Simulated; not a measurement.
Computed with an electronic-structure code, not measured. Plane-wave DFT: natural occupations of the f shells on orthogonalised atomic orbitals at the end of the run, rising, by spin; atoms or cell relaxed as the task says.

```
cell
1.0
     3.5939   -5.5864    0.0000
     3.5939    5.5864    0.0000
    -3.4211    0.0000    3.8686
Gd Nb O
2 2 8
Direct
  0.1289 0.8711 0.7500
  0.8711 0.1289 0.2500
  0.6064 0.3936 0.7500
  0.3936 0.6064 0.2500
  0.2867 0.2232 0.2978
  0.7768 0.7133 0.2022
  0.7133 0.7768 0.7022
  0.2232 0.2867 0.7978
  0.8688 0.4482 0.6615
  0.5518 0.1312 0.8385
  0.1312 0.5518 0.3385
  0.4482 0.8688 0.1615
```

Starting moments (μB): Gd number 1 7.51, Gd number 2 7.51; others 0.

| quantity | value |
| --- | --- |
| cell charge | 0 e |
| spin | collinear |
| scf start | atoms |
| lower state search | off |
| functional | PBE |
| wave cutoff | 420 eV |
| k mesh | 6, 6, 6 |
| k shift | 0, 0, 0 mesh steps |
| gaussian smearing | 0.02 eV |
| task | relax cell and atoms |

**Question.** How are the f shells occupied at the end?

**Answer.** 

```csv
shell atom,shell element,shell spin,shell occupation 1 (e),shell occupation 2 (e),shell occupation 3 (e),shell occupation 4 (e),shell occupation 5 (e),shell occupation 6 (e),shell occupation 7 (e)
1,Gd,up,1,1,1,1,1,1,1
1,Gd,down,0.01,0.01,0.01,0.02,0.02,0.02,0.03
2,Gd,up,1,1,1,1,1,1,1
2,Gd,down,0.01,0.01,0.01,0.02,0.02,0.02,0.03
```

Caveats: Gd without a U keeps its half-filled shell, but its 4f levels lie too near the Fermi level; occupations loosely converged; open f or d shells may hold a state above the lowest.

The PBE cell relaxation behind this (12 atoms in its input) took 3 min on 8 threads of Arm Neoverse V2, with a peak memory of 1.6 GiB. Launch command: `dft run input.yaml --threads 8 --pin off --max-ram 14336MiB --backend cpu --events-out ev --progress --plain --runs-dir out`. The host was shared with other jobs. The program was a development build.
